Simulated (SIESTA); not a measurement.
Runs of SIESTA 5.4.2 on Mo2C. Symmetry: P-3m1, No. 164, trigonal system. Conventional cell: a = 3.056 Å, b = 3.056 Å, c = 4.639 Å, α = 90.00°, β = 90.00°, γ = 120.00°. Mo (site symmetry 3m) has 3 C at 2.11 Å as nearest neighbours. C (site symmetry -3m) has 6 Mo at 2.11 Å as nearest neighbours. The cell comes from a database or a generator and needn't be the stable form of this composition.

| task | level | potentials or basis | gap on the mesh (eV) | pressure (GPa) | V0 of scaled cells (Å³/atom) | B0 (GPa) | largest force (eV/Å) |
| --- | --- | --- | --- | --- | --- | --- | --- |
| band structure | PBEsol | PseudoDojo 0.4 standard (PBEsol files), DZP (energy shift 0.003 Ry; two zetas on semicore shells) | none | (c) | - | - | (a) |
| equation of state | LDA | PseudoDojo 0.4 standard (LDA files), DZP (energy shift 0.003 Ry; two zetas on semicore shells) | - | - | 12.25 | 326 | - |
| equation of state | PBEsol | PseudoDojo 0.4 standard (PBEsol files), DZP (energy shift 0.003 Ry; two zetas on semicore shells) | - | - | 12.43 | (b) | - |
| band structure | LDA | PseudoDojo 0.4 standard (LDA files), DZP (energy shift 0.003 Ry; two zetas on semicore shells) | none | -6.6 | - | - | 0.23 |

Alike in all rows: no spin polarisation; cell as given; k mesh 10 × 10 × 6; smearing fermi-dirac 0.05 eV; grid cutoff 800 Ry; energy shift 0.003 Ry.

Q: Estimate the missing entries.

A: (a) 0.35; (b) 314; (c) -1.9.

Caveats: the basis of atomic orbitals isn't converged, which shifts pressures, moduli and gaps; the cell was scaled at fixed shape and fractional positions, which overstates the stiffness of a crystal with free parameters, most of all of layers and chains (some runs).

A k mesh can miss the band edges, and the runs leave out spin-orbit coupling on Mo.

A gap of «none» marks a metal or a gap under the smearing width.

Not every run made on this cell is shown here.

Wall time of the runs with 3 atoms in the input: LDA band structure, 74 s; PBEsol band structure, 2.2 min; LDA equation of state, 8.2 min; PBEsol equation of state, 16 min. They ran on one thread of AMD EPYC 9R45 (Zen 5) or Arm Neoverse V1. The times give a sense of scale, and aren't a controlled comparison. The hosts were shared, so the times are rough.
